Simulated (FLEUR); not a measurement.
# MnNi3: equation of state with LDA

The system is MnNi3.

```
Ni Mn
1.0
     3.59300    0.00000    0.00000
     0.00000    3.59300    0.00000
     0.00000    0.00000    3.59300
Ni Mn
3 1
Direct
  0.50000 0.50000 0.00000
  0.50000 0.00000 0.50000
  0.00000 0.50000 0.50000
  0.00000 0.00000 0.00000
```

```json
{
 "Program": "FLEUR MaX-R8.1 (later development tree)",
 "Task": "equation of state",
 "Functional": "LDA",
 "Potentials or basis": "all-electron",
 "Basis": "FLAPW",
 "Kmax": "4.54 1/bohr",
 "k mesh": "7 × 7 × 7",
 "Occupations": "fermi-dirac, width 0.05 eV",
 "Spin": "collinear spin, program default start"
}
```

```
Equilibrium volume : 10.31 Å³/atom (rough: see the caveat)
Bulk modulus       : 239 GPa (rough)
```

Energy against volume, from the lowest point:
| volume (Å³/atom) | energy (meV/atom) |
| --- | --- |
| 10.900 | 0.00 |
| 11.132 | 19.32 |
| 11.596 | 71.55 |
| 12.060 | 138.37 |
| 12.292 | 175.95 |

Caveat: the minimum lies near or beyond the end of the volumes run.
